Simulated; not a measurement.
TiZn:

```
Zn Ti
1.0
     3.12375    0.00000    0.00000
     0.00000    3.12375    0.00000
     0.00000    0.00000    3.12375
Zn Ti
1 1
Direct
  0.00000 0.00000 0.00000
  0.50000 0.50000 0.50000
```

The cell comes from a database or a generator and needn't be the stable form of this composition.

* Program: an electronic-structure code
* Task: relaxation of cell and atoms
* Functional: r2SCAN
* Potentials or basis: all-electron LAPW, scalar-relativistic
* Basis error allowed: 0.001 eV/atom
* k mesh: 9 × 9 × 9
* Occupations: fermi-dirac, width 0.05 eV
* Spin: no spin polarisation
* Hubbard terms: Ti d U = 5 eV

At the start: volume 15.24 Å³/atom.

Question: How do energy, volume and symmetry change on relaxing?

Answer: Over 3 steps the energy falls by 48.5 meV/atom and the volume is 16.91 Å³/atom (+11.0 %); space group Pm-3m (No. 221, to 0.05 Å).

Step by step:
```tsv
step	energy change (eV)	largest force (eV/Å)	volume (Å³)
1	0.0000	0.0000	30.48
2	-0.0970	0.0000	33.82
3	-0.0970	0.0000	33.82
```

Final structure:
```
Zn Ti
1.0
     3.23397    0.00000    0.00000
     0.00000    3.23397    0.00000
     0.00000    0.00000    3.23397
Zn Ti
1 1
Direct
  0.00000 0.00000 0.00000
  0.50000 0.50000 0.50000
```

Caveat: U is the effective U less J, on atomic orbitals that reach past the spheres; U without spin polarisation on a metal has little footing; the U is typed as a test and isn't derived for this compound.

Cost: the r2SCAN+U cell relaxation behind this (2 atoms in its input) took 33 s (wall time) on one thread of Arm Neoverse V2, with a peak memory of 0.39 GiB. The command was `dft run input.yaml --threads 1 --pin off --max-ram 3072MiB --backend cpu --events-out ev --progress --plain --runs-dir out`. The host was shared, and the program was a development build.
